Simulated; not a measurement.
The system is ScF3.

```
Sc F
1.0
     4.01245    0.00000    0.00000
     0.00000    4.01245    0.00000
     0.00000    0.00000    4.01245
Sc F
1 3
Direct
  0.00000 0.00000 0.00000
  0.00000 0.00000 0.50000
  0.00000 0.50000 0.00000
  0.50000 0.00000 0.00000
```

Base run:

| Item | Value |
| --- | --- |
| Program | unnamed code |
| Functional | PBEsol |
| Potentials or basis | all-electron LAPW, scalar-relativistic |
| Cutoff | 355 eV (chosen from the basis error) |
| Basis error allowed | 0.002 eV/atom |
| k mesh | 7 × 7 × 7 |
| Occupations | fermi-dirac, width 0.05 eV |
| Spin | no spin polarisation |

Its results: band gap on the k mesh 6.32 eV, indirect (least direct gap 6.82 eV); pressure 0.6 GPa.

**Question.** The run is repeated on the same cell with these changes: functional from PBEsol to LDA. What comes out?

**Answer.** Band gap on the k mesh 6.24 eV, indirect (least direct gap 6.75 eV); pressure -2.9 GPa.

LDA binds more tightly than PBEsol, so the same cell stands under less pressure.

A k mesh can miss the band edges.

Wall-clock times with 4 atoms in the input: LDA band structure, 12 s; PBEsol band structure, 12 s. They ran on 2 threads of Arm Neoverse V1. Each time covers all that its run computed. The hosts were shared, and the program was a development build.
